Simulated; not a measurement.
**NiHg: one input, then a changed one**

The cell comes from COD entry 7221171, which wasn't checked; take it as a given geometry. The listed cell was then made from it by scaling, straining or moving an atom.

First run: DFT, PBE, PAW with the program's default frozen-core files, scalar-relativistic.

Command: `dft run input.yaml --threads 1 --pin off --max-ram 3072MiB --backend cpu --events-out ev --progress --plain --runs-dir out` The run took 12 s on 1 thread of Intel(R) Xeon(R) Platinum 8559C (Emerald Rapids), on a shared host.

```yaml
crystal:
  lattice:
    - [2.9548464233, 0.0, 0.0]
    - [0.0, 2.9548464233, 0.0]
    - [0.0, 0.0, 3.1082806596]
  atoms:
    - { symbol: Ni, position: [0.5, 0.5, 0.5], spin: 1.5 }
    - { symbol: Hg, position: [0.0, 0.0, 0.0] }
magnetization:
  spin_polarized: true
kpoints:
  mp_grid: { grid: [11, 11, 11] }
scf:
  occupations: { method: fermi_dirac, width: 0.05 }
hamiltonian:
  xc: pbe
  pseudopotentials: { kind: paw }
output:
  forces: true
  stress: true
  eigenvalues: true
  efg: { contact_densities: true }
  write_density: true
  write_potential: true
  elf: true
  volumetric_format: npy
```

Result: converged; pressure 25.2 GPa; moment 0.00 μB; 12 SCF iterations.

Spin–orbit coupling is left out, though it moves levels of the heavy atoms by tenths of an eV or more.

A second run of a changed input logged this at its end:

```
Error: inconsistent input (magnetization.spin_polarized): false but per-atom `spin:`, `per_species`, `initial_magnetization`, `magnetic_field`, or `spin_locking` is set
```

Problem. What was wrong with the input?

Solution. A moment without spin polarisation, by this change (others could give a like log):
```diff
@@ -5,12 +5,11 @@
     - [0.0, 0.0, 3.1082806596]
   atoms:
-    - { symbol: Ni, position: [0.5, 0.5, 0.5], spin: 1.5 }
+    - { symbol: Ni, position: [0.5, 0.5, 0.5], spin: 2.0 }
     - { symbol: Hg, position: [0.0, 0.0, 0.0] }
-magnetization:
-  spin_polarized: true
 kpoints:
   mp_grid: { grid: [11, 11, 11] }
 scf:
   occupations: { method: fermi_dirac, width: 0.05 }
+  max_iter: 60
 hamiltonian:
   xc: pbe
@@ -21,7 +20,3 @@
   eigenvalues: true
   efg: { contact_densities: true }
-  write_density: true
-  write_potential: true
-  elf: true
-  volumetric_format: npy
```
